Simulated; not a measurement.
## Does relaxation matter for the field gradients of SnCl2 with sulfur replacing Cl?

Start: a supercell of SnCl2 (space group Pnma) built from a computed structure from the Materials Project (it need not be an observed phase), with all atoms left at the host's positions.

Space group Cm (No. 8); a = 16.1273, b = 8.5791, c = 12.5546 Å, β = 129.96°.

| site | Wyckoff | site symmetry | x | y | z |
| --- | --- | --- | --- | --- | --- |
| Sn1 | 4b | 1 | 0.2696 | 0.2500 | 0.5626 |
| Sn3 | 2a | m | 0.4804 | 0.5000 | 0.4374 |
| Sn4 | 2a | m | 0.4804 | 0.0000 | 0.4374 |
| Sn5 | 2a | m | 0.5430 | 0.0000 | 0.0626 |
| Sn6 | 2a | m | 0.0430 | 0.0000 | 0.0626 |
| Sn7 | 4b | 1 | 0.7070 | 0.2500 | 0.9374 |
| Cl9 | 2a | m | 0.0403 | 0.0000 | 0.8527 |
| Cl10 | 2a | m | 0.5403 | 0.0000 | 0.8527 |
| S | 2a | m | 0.3420 | 0.5000 | 0.0785 |
| Cl12 | 2a | m | 0.3420 | 0.0000 | 0.0785 |
| Cl13 | 2a | m | 0.1876 | 0.0000 | 0.6473 |
| Cl14 | 2a | m | 0.6876 | 0.0000 | 0.6473 |
| Cl15 | 4b | 1 | 0.2097 | 0.2500 | 0.1473 |
| Cl17 | 4b | 1 | 0.4080 | 0.2500 | 0.9215 |
| Cl19 | 4b | 1 | 0.4865 | 0.2500 | 0.5785 |
| Cl21 | 2a | m | 0.2635 | 0.5000 | 0.4215 |
| Cl22 | 2a | m | 0.2635 | 0.0000 | 0.4215 |
| Cl23 | 4b | 1 | 0.0624 | 0.2500 | 0.3527 |

One atom of each set is listed; the run and its k-mesh use a cell of 24 atoms with edges of 10.54, 12.55, 9.13 Å.

Method: Kohn–Sham DFT, PBE, plane waves and PAW, scalar-relativistic, 420 eV cutoff, Γ-centred 3×3×3 k-points, Fermi–Dirac smearing 0.01 eV, cell charge -1.

The largest force at the start is 1.2 eV/Å. Relaxing the ions at fixed cell moves them by 0.570 Å at most (atom 3, Sn) and 0.288 Å rms. End positions:

Sn1 (0.2894, 0.2607, 0.5807)
Sn3 (0.4906, 0.5000, 0.4016)
Sn4 (0.4637, 0.0000, 0.4404)
Sn5 (0.5505, 0.0000, 0.0762)
Sn6 (0.0035, 0.0000, 0.0464)
Sn7 (0.7132, 0.2397, 0.9489)
Cl9 (0.9949, 0.0000, 0.8227)
Cl10 (0.5361, 0.0000, 0.8533)
S (0.3449, 0.5000, 0.0848)
Cl12 (0.3412, 0.0000, 0.1009)
Cl13 (0.1996, 0.0000, 0.6372)
Cl14 (0.6982, 0.0000, 0.6376)
Cl15 (0.1956, 0.2541, 0.1463)
Cl17 (0.3905, 0.2331, 0.9143)
Cl19 (0.5014, 0.2457, 0.5887)
Cl21 (0.2697, 0.5000, 0.4212)
Cl22 (0.2822, 0.0000, 0.4264)
Cl23 (0.0722, 0.2361, 0.3467)

```
site  moved (Å)                                       first shell before                                             first shell after  V_zz before (10²¹ V/m²)  η before
 Sn1      0.263                 3 Cl at 2.61–2.74 Å; also 2 Cl at 3.05 Å                      8 Cl at 2.74–3.39 Å; also 1 Cl at 3.88 Å                    -9.63      0.60
 Sn3      0.570                 5 Cl at 2.61–3.05 Å; also 1 Cl at 3.37 Å                            5 Cl at 2.70–3.13 Å, 1 S at 3.05 Å                    -9.70      0.45
 Sn4      0.294                 3 Cl at 2.61–2.74 Å; also 2 Cl at 3.05 Å                                           4 Cl at 2.61–2.90 Å                    -8.53      0.65
 Sn6      0.531                                      5 Cl at 2.61–3.05 Å       3 Cl at 2.72–2.73 Å, 1 S at 2.89 Å; also 2 Cl at 3.31 Å                    -7.44      0.03
 Sn7      0.142  4 Cl at 2.61–3.05 Å, 1 S at 2.74 Å; also 1 Cl at 3.37 Å  1 S at 2.64 Å, 4 Cl at 2.67–3.16 Å; also 2 Cl at 3.50–3.57 Å                   -20.00      0.57
   S      0.061                               2 Sn at 2.74 Å, angle 103°                                           4 Sn at 2.64–3.05 Å                    -7.94      0.47
Cl12      0.290                               2 Sn at 2.74 Å, angle 103°                                    2 Sn at 2.80 Å, angle 106°                    -7.02      0.59
Cl13      0.291                                      3 Sn at 2.61–3.05 Å                                           3 Sn at 2.70–2.99 Å                     6.42      0.03
Cl14      0.266                                      3 Sn at 2.61–3.05 Å                                           3 Sn at 2.87–2.90 Å                     7.46      0.01
Cl17      0.275                               2 Sn at 2.74 Å, angle 103°                                           4 Sn at 2.73–3.39 Å                    -8.79      0.45
Cl19      0.190                               2 Sn at 2.74 Å, angle 103°                           1 Sn at 2.61 Å; also 1 Sn at 3.13 Å                    -8.12      0.57
Cl22      0.266                               2 Sn at 2.74 Å, angle 103°                                           3 Sn at 2.82–2.91 Å                    -8.37      0.57
Cl23      0.246                                      3 Sn at 2.61–3.05 Å                               2 Sn at 2.73–2.78 Å, angle 106°                     7.53      0.11
```

(1) How do the gradients change?

Answers

(1) 

```
site  V_zz after  η after  change of V_zz
 Sn1       -4.13     0.70               –
 Sn3       -5.60     0.70           +4.10
 Sn4        9.31     0.33          +17.84
 Sn6       -5.01     0.79           +2.43
 Sn7      -18.01     0.44           +1.99
   S       -5.03     0.34           +2.91
Cl12       -8.19     0.83           -1.17
Cl13        5.35     0.57           -1.07
Cl14       -5.25     0.64               –
Cl17       -6.20     0.52           +2.59
Cl19        8.15     0.71               –
Cl22       -5.97     0.53           +2.40
Cl23       -7.02     0.97               –
```

The largest change of V_zz along a kept axis is on Sn4, from -8.53 to 9.31. In per cent, |V_zz| changes by -42 to -10 on Sn, -29 to +17 on Cl, -37 on S (all sites that start above 0.5, bar those whose gradient vanishes or changes sign or whose main axis turns by over 40°). Where |V_zz| stays above 0.1 and the axes keep their order, η moves most on Sn6, from 0.03 to 0.79. On Sn3, Cl22 V_xx and V_yy change places (or their axes turn by over 50°), so the two values of η hide a larger change. V_zz changes sign on Sn4 (axis turned by 40°). On Sn1, Cl19, Cl23, Cl14 the largest principal value lies along another axis in the second run, so the two V_zz can't be compared directly. The table leaves out 5 of the 18 sites, with |V_zz| up to 9.25; their tensors move by 4.92 at most along any direction. The statements above cover all sites. The host's own positions weren't relaxed first, so part of the change far from the defect can be the host's relaxation.

The defect repeats with the cell of 24 atoms, so it feels its images: sites between two images don't show the values beside a lone defect, and zeros or small values of η there can come from the images' arrangement. Cl and Sn carry a gradient in the pure host already, so the values there aren't the defect's effect alone. A uniform background compensates the cell's charge. Without spin–orbit coupling (the program notes it for Sn) the gradients can shift by some per cent, and by up to a factor of two, as the program warns.
Before: The neighbours have not yet relaxed around the defect (largest force 1.2 eV/Å), so a real crystal will differ.
After: The relaxation keeps the site symmetry m of the start, so the impurity can move only within its mirror plane; a start off the site could end lower.

Cost: of two timed runs behind this (inputs of 24 atoms), the shorter took 2.6 min of wall time and the longer 15 min, on one thread of Arm Neoverse V2. Launch command: `dft run input.yaml --threads 1 --pin off --max-ram 3072MiB --backend cpu --events-out ev --progress --plain --runs-dir out`. The machines were shared, and the program was a development build.
